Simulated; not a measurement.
Crystal: CaIrO3.

```
Ir Ca O
1.0
     1.47461   -4.90303    0.00000
     1.67199    4.96597    0.00000
     0.00000    0.00000    7.30190
Ir Ca O
2 2 6
Direct
  0.00000 0.00000 0.00000
  0.00000 0.00000 0.50000
  0.75020 0.24980 0.25000
  0.24980 0.75020 0.75000
  0.62760 0.37240 0.55050
  0.37240 0.62760 0.05050
  0.37240 0.62760 0.44950
  0.62760 0.37240 0.94950
  0.07560 0.92440 0.25000
  0.92440 0.07560 0.75000
```

The cell isn't the ideal one: strained by +4 %.

- Program: an electronic-structure code
- Task: relaxation of the atoms
- Functional: PBE
- Potentials or basis: built-in PAW
- Cutoff: 420 eV (not typed: the program's choice for these potentials)
- k mesh: 7 × 7 × 3
- Occupations: fermi-dirac, width 0.05 eV
- Spin: no spin polarisation

At the start: volume 11.33 Å³/atom.

Problem. Where does the relaxation end?

Solution. Over 5 steps the energy falls by 5.1 meV/atom; space group P2_1/m (No. 11, to 0.05 Å).

The path:
| step | energy change (eV) | largest force (eV/Å) |
| --- | --- | --- |
| 1 | 0.0000 | 0.5441 |
| 2 | -0.0457 | 0.1362 |
| 3 | -0.0501 | 0.0430 |
| 4 | -0.0505 | 0.0104 |
| 5 | -0.0505 | 0.0104 |

Final structure:
```
Ir Ca O
1.0
     1.47461   -4.90303    0.00000
     1.67199    4.96597    0.00000
     0.00000    0.00000    7.30190
Ir Ca O
2 2 6
Direct
  0.00000 0.00000 0.00000
  0.00000 0.00000 0.50000
  0.75112 0.24864 0.25000
  0.24888 0.75136 0.75000
  0.63659 0.38306 0.54979
  0.36341 0.61694 0.04979
  0.36341 0.61694 0.45021
  0.63659 0.38306 0.95021
  0.06095 0.90722 0.25000
  0.93905 0.09278 0.75000
```

Caveat: the pressure holds a Pulay correction of +0.7 GPa for the finite cutoff; the thresholds are loose for stress.

Time and hardware: the PBE relaxation behind this (10 atoms in its input) needed 16 s of wall time on 4 threads of AMD EPYC 7R43 (Zen 3), with a peak memory of 0.69 GiB. The command was `dft run input.yaml --threads 4 --pin off --max-ram 11264MiB --backend cpu --events-out ev --progress --plain --runs-dir out`. The host was shared, so the time is rough. The program was a development build.
